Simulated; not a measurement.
Cell and atoms are relaxed with the symmetry kept. Start:

```
CELL_PARAMETERS angstrom
-2.12672 2.12672 4.01470
2.12672 -2.12672 4.01470
2.12672 2.12672 -4.01470
ATOMIC_POSITIONS crystal
Mo 0.26068 0.26068 0.00000
Mo 0.01068 0.51068 0.50000
Mo 0.48932 0.98932 0.50000
Mo 0.73932 0.73932 0.00000
N 0.00000 0.00000 0.00000
N 0.75000 0.25000 0.50000
```

Method: DFT PBE+D3(BJ), scalar-relativistic, plane waves, PAW.

Settings: cutoff 420 eV, Γ-centred mesh 12×12×12 on the computed 6-atom cell, Gaussian smearing of 0.10 eV; no spin polarisation.

What does it relax to?

The volume falls by 0.31 Å³/atom to 11.80 Å³/atom, and the energy falls by 7.3 meV/atom. Final structure:
```yaml
crystal:
  lattice:
    - [-2.11221, 2.11221, 3.96738]
    - [2.11221, -2.11221, 3.96738]
    - [2.11221, 2.11221, -3.96738]
  atoms:
    - { symbol: Mo, position: [0.26211, 0.26211, 0.00000] }
    - { symbol: Mo, position: [0.01211, 0.51211, 0.50000] }
    - { symbol: Mo, position: [0.48789, 0.98789, 0.50000] }
    - { symbol: Mo, position: [0.73789, 0.73789, 0.00000] }
    - { symbol: N, position: [0.00000, 0.00000, 0.00000] }
    - { symbol: N, position: [0.75000, 0.25000, 0.50000] }
```

Run time: the PBE+D3(BJ) cell relaxation behind this (6 atoms in its input) took 1.8 min (wall time) on one thread (processor not recorded). Launch command: `dft run input.yaml --threads 1 --pin off --max-ram 2560MiB --backend cpu --events-out ev --progress --plain --runs-dir out`. The program was a development build.
